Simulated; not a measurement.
Theory: DFT PBE, scalar-relativistic, plane waves, PAW. Settings: cutoff 420 eV, Γ-centred meshes spaced at most about 0.3 Å⁻¹ (2π included), Gaussian smearing. No spin polarisation.

Each guess is relaxed in cell and atoms at zero pressure, on a coarse mesh first where it starts far from rest and then on a converged one. The steps can't lower the symmetry of the start, but it can rise. Energies are static (0 K, no zero-point motion).

Two unrelaxed guesses for SnS2:

A.

```
Sn S
1.0
     1.80312    1.04103    5.88897
    -1.80312    1.04103    5.88897
     0.00000   -2.08207    5.88897
Sn S
1 2
Direct
  0.00000 0.00000 0.00000
  0.25000 0.25000 0.25000
  0.75000 0.75000 0.75000
```

B.

```
Sn S
1.0
     1.82684    1.05473    6.07917
    -1.82684    1.05473    6.07917
     0.00000   -2.10945    6.07917
Sn S
1 2
Direct
  0.00000 0.00000 0.00000
  0.25810 0.25810 0.25810
  0.74190 0.74190 0.74190
```

Task: Do they relax into the same structure? If not, which is lower?

Result: Yes. Both fall into one structure. A: R-3m at 22.1 Å³/atom → R-3m (cadmium chloride type) at 27.8 Å³/atom; B: R-3m at 23.4 Å³/atom → R-3m (cadmium chloride type) at 27.8 Å³/atom. Conventional cell: a = 3.703 Å, c = 21.095 Å. Sn is surrounded by 6 S at 2.60 Å; S has 3 Sn at 2.60 Å.

Space group R-3m:H (No. 166). a = 3.703 Å, b = 3.703 Å, c = 21.095 Å, α = 90.00°, β = 90.00°, γ = 120.00°
| atom | site | symmetry | x | y | z |
| --- | --- | --- | --- | --- | --- |
| Sn | 3a | -3m | 0.0000 | 0.0000 | 0.0000 |
| S | 6c | 3m | 0.0000 | 0.0000 | 0.2633 |

Cells without such a test can be saddle points. Shaken at random and relaxed again, the end of A came back. This end isn't the lowest form computed: that has the cadmium iodide type, space group P-3m1 (No. 164), is reached from a Materials Project cell and lies 0 meV/atom below it. No dispersion correction is applied, so the spacing and binding between layers, chains or molecules are poorly described. Some structure types and database cells were kept out of the candidates from the start, so a known form may be missing.
